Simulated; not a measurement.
**Which element took the place of S in Li$_{2}$S?**

```yaml
crystal:
  lattice:
    - [0.00000, 2.87910, 2.87910]
    - [2.87910, 0.00000, 2.87910]
    - [2.87910, 2.87910, 0.00000]
  atoms:
    - { symbol: S, position: [0.00000, 0.00000, 0.00000] }
    - { symbol: Li, position: [0.25000, 0.25000, 0.25000] }
    - { symbol: Li, position: [0.75000, 0.75000, 0.75000] }
```

Method: r2SCAN, PAW datasets, plane waves to 500 eV, 8×8×8 Γ-centred mesh, methfessel-paxton occupations of width 0.024 eV. Spin: none. Single points at fixed atoms.

Every S was replaced by another element on the same fractional sites, and the cell was resized from 15.91 to 7.90 Å³ an atom (10×10×10 Γ-centred mesh, fermi-dirac occupations of width 0.100 eV).

The runs give:

```json
{"quantity": "gap on the mesh (eV)", "Li$_{2}$S": "3.89", "the new compound": "5.79"}
{"quantity": "pressure (GPa)", "Li$_{2}$S": "-1.4", "the new compound": "0.7"}
{"quantity": "formation energy (eV/atom)", "Li$_{2}$S": "-1.509", "the new compound": "-1.982"}
```

Mean Bader charges in e: the swapped site -1.76 → -1.73; Li +0.88 → +0.87.

**Question.** Which of these is the best guess for the element put in?
A. C
B. Se
C. F
D. O

**Answer.** D. The compound is Li2O. Its O site carries -1.73 e; O has 6 outer electrons, a Pauling electronegativity of 3.44 and a covalent radius of 0.66 Å, against 6, 2.58 and 1.05 Å for S. Se has 6, 2.55 and 1.20 Å; F has 7, 3.98 and 0.57 Å; C has 4, 2.55 and 0.76 Å. Charge, size and the count of electrons narrow the choice, and this is the element that was used.

Origins: Li2S, a database entry at a slightly scaled volume; Li2O, a database entry at a slightly scaled volume.

Caveats: atoms and cells are not relaxed; pressure is positive in compression; a dash marks a value that doesn't apply or isn't given.

Run times: of two timed runs behind this (inputs of 3 atoms), the shorter needed 13 s of wall time and the longer 29 s, on one thread (processor not recorded). The program was a development build.
